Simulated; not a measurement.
Sr2NCl (started from an entry of an open crystallographic database), relaxed with r2SCAN: 5 runs in a PAW code, each a calculation of independent-particle optics. It is trigonal, R-3m (No. 166); a = 3.889 Å, c = 21.102 Å in the conventional setting, 23.03 Å³ an atom. Around Sr lie 3 N at 2.61 Å and 3 Cl at 3.13 Å; around N lie 6 Sr at 2.61 Å; around Cl lie 6 Sr at 3.13 Å. The values are computed, spin-unpolarised, and not measurements.

```yaml
crystal:
  lattice:
    - [1.94426, 1.12252, 7.03393]
    - [-1.94426, 1.12252, 7.03393]
    - [0.00000, -2.24503, 7.03393]
  atoms:
    - { symbol: Sr, position: [0.23020, 0.23020, 0.23020] }
    - { symbol: Sr, position: [0.76980, 0.76980, 0.76980] }
    - { symbol: N, position: [0.50000, 0.50000, 0.50000] }
    - { symbol: Cl, position: [0.00000, 0.00000, 0.00000] }
```

On meshes this coarse, single peaks can be features of the mesh. No local fields, no excitons; the zone sum runs over the cells of the mesh, and ε∞ includes the bands left out of the spectrum. Up to four peaks are listed, those above 15 % of the tallest and inside the complete range; the four can differ from row to row. Rows marked drawn have settings drawn at random (some not listed).

| functional | k mesh | broadening (eV) | scissors (eV) | range (eV) | settings | direct gap on the mesh before scissors (eV) | ε∞ xx | ε∞ yy | ε∞ zz | complete up to (eV) | tallest peaks of mean ε₂ (eV) |
| --- | --- | --- | --- | --- | --- | --- | --- | --- | --- | --- | --- |
| PBE | 6×6×6 | 0.1 | 0.00 | 0–14 | chosen | 1.91 | 5.14 | 5.14 | 5.09 | 14.0 | 3.40 4.00 7.80 8.60 |
| r2SCAN | 6×6×6 | 0.1 | 0.00 | 0–14 | chosen | 2.21 | 4.56 | 4.56 | 4.59 | 14.0 | 3.75 4.35 8.05 9.15 |
| PBE | 6×6×6 | 0.1 | 1.01 (to HSE06) | 0–14 | chosen | 1.91 | 4.50 | 4.50 | 4.47 | 14.0 | 4.40 5.00 8.55 9.60 |
| PBEsol | 4×4×4 | 0.25 | 1.00 | 2–30 | drawn | 1.84 | 4.64 | 4.64 | 4.62 | 30.0 | 4.70 6.20 9.35 22.05 |
| LDA | 6×6×6 | 0.4 | 0.00 | 2–10 | drawn | 1.79 | 5.39 | 5.39 | 5.37 | 10.0 | 3.70 5.20 7.60 8.40 |

The runs are scalar-relativistic, without spin-orbit coupling.

Timing: 5 timed runs behind this (inputs of 4 atoms) needed 12 to 34 s of wall time each (median 20 s), on 4 threads of Arm Neoverse V2. Launch command: `dft run input.yaml --threads 4 --pin off --max-ram 3686MiB --backend cpu --events-out ev --progress --plain --runs-dir out`. The hosts were shared, and the program was a development build.
